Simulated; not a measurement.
How much do the gradients of ScCuW2O8 depend on the method?

Cell: a computed structure from the Materials Project (it need not be an observed phase), atoms as given.

Space group C2/c (No. 15); a = 9.6487, b = 11.6651, c = 5.0855 Å, β = 91.01°.

| site | Wyckoff | site symmetry | x | y | z |
| --- | --- | --- | --- | --- | --- |
| Sc | 4e | 2 | 0.5000 | 0.3311 | 0.2500 |
| Cu | 4e | 2 | 0.5000 | 0.8327 | 0.2500 |
| W | 8f | 1 | 0.2540 | 0.0848 | 0.2491 |
| O9 | 8f | 1 | 0.3775 | 0.3189 | 0.9044 |
| O13 | 8f | 1 | 0.8589 | 0.9433 | 0.4347 |
| O17 | 8f | 1 | 0.3777 | 0.1891 | 0.3887 |
| O21 | 8f | 1 | 0.6448 | 0.9480 | 0.0685 |

One atom of each set is listed; the run and its k-mesh use a cell of 24 atoms with edges of 7.57, 7.57, 5.09 Å.

First run. All values are calculated (DFT, PBE, plane waves and PAW, scalar-relativistic, 420 eV cutoff, Γ-centred 3×3×4 k-points, Fermi–Dirac smearing 0.02 eV), not measured.

```csv
site,V_zz (10²¹ V/m²),η
Sc,1.56,0.64
Cu,0.89,0.43
W,11.74,0.28
O9,-2.43,0.74
O13,-3.60,0.36
O17,-1.84,0.82
O21,-3.95,0.56
```

Second run. The same atoms and settings, except that the functional is r2SCAN and the cutoff is 500 eV.

(1) What does the second run give?

Results:

(1) 

| site | V_zz | η | change of V_zz |
| --- | --- | --- | --- |
| Sc | 1.56 | 0.64 | 0.00 |
| Cu | 0.86 | 0.66 | -0.03 |
| W | 11.94 | 0.25 | +0.20 |
| O9 | -2.52 | 0.76 | -0.09 |
| O13 | -3.72 | 0.44 | -0.12 |
| O17 | -1.90 | 0.75 | -0.06 |
| O21 | -4.06 | 0.51 | -0.11 |

The largest change of V_zz is on W, from 11.74 to 11.94. In per cent, |V_zz| changes by 0 on Sc, -3 on Cu, +2 on W, +3 to +4 on O (all sites that start above 0.5). Where |V_zz| stays above 0.1, η moves most on Cu, from 0.43 to 0.66.

Without spin–orbit coupling the gradients at and beside W can be off by some per cent, at some sites by more. With a gap of 0.9 eV on this mesh, small gradients can still move by 0.1 × 10²¹ V/m² or more as the k-mesh gets denser.
For the first run: At this cell the PBE pressure is -6 GPa, so with PBE the cell would shrink if it were relaxed. The entry's cell may itself be off. The largest force is 0.9 eV/Å, so the atoms aren't at the calculated equilibrium and relaxing them would move these values.
For the second run: At this cell the r2SCAN pressure is -12 GPa, so with r2SCAN the cell would shrink if it were relaxed. The entry's cell may itself be off. The largest force is 1.3 eV/Å, so the atoms aren't at the calculated equilibrium and relaxing them would move these values.

Of two timed runs behind this (inputs of 24 atoms), the shorter took 76 s of wall time and the longer 2.2 min, on one thread of Intel Xeon Platinum 8259CL (Skylake/Cascade Lake). Launch command: `dft run input.yaml --threads 1 --pin off --max-ram 2560MiB --backend cpu --events-out ev --progress --plain --runs-dir out`. The hosts were shared with other jobs. The program was a development build.
